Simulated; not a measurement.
AlGaN2: do energies and stresses tell the same story?

Method: DFT LDA, scalar-relativistic, plane waves, PAW.

Cutoff 420 eV; k points 12×12×6 on the computed 4-atom cell (Γ-centred); Gaussian smearing, width 0.02 eV; no spin polarisation.

Relaxed cell: P3m1, a = 3.119 Å, b = 3.119 Å, c = 5.052 Å, α = 90.00°, β = 90.00°, γ = 120.00°, 4 atoms in the primitive cell. Whether it is the stable form of this composition wasn't checked.

Energies at zero smearing and pressures from the stress tensor, at volumes with shape and atoms relaxed:
| V (Å³/atom) | E − E(first) (meV/atom) | P (GPa) |
| --- | --- | --- |
| 9.366 | 0.00 | 34.36 |
| 9.686 | -57.57 | 23.69 |
| 10.005 | -95.44 | 14.55 |
| 10.324 | -116.44 | 6.72 |
| 10.644 | -122.97 | 0.00 |
| 10.963 | -117.08 | -5.76 |
| 11.282 | -100.56 | -10.70 |
| 11.708 | -64.56 | -16.20 |

Q: Check P = −dE/dV between neighbouring volumes, and get the bulk modulus from the pressures alone.

A: With 1 eV/Å³ = 160.2 GPa:
```tsv
middle V (Å³/atom)	−ΔE/ΔV (GPa)	mean P (GPa)
9.526	28.887	29.027
9.845	19.004	19.122
10.165	10.535	10.637
10.484	3.276	3.359
10.803	-2.954	-2.883
11.122	-8.288	-8.232
11.495	-13.548	-13.452
```

The two differ by 0.14 GPa at most. The mean of two end pressures misses the average over a step by about ΔV² P″/12, up to 0.14 GPa here; with that taken off 0.01 GPa remains. Around V = 10.644 Å³/atom, the two neighbours give B = −V ΔP/ΔV = 10.644 × 12.48 / 0.639 = 208.1 GPa, against B0 = 206.9 GPa from the Birch–Murnaghan fit of the energies.

Wall-clock times with 4 atoms in the input, where recorded: LDA cell relaxation, 27 s on one thread of Intel Xeon 6975P-C (Granite Rapids); LDA fixed-volume relaxation (7 runs), 46 to 65 s each on one thread of AMD EPYC (Zen 3); LDA single point, 3.1 min on one thread of AMD EPYC (Zen 3). This isn't a like-for-like benchmark. The hosts were shared, so the times are rough. The program was a development build.
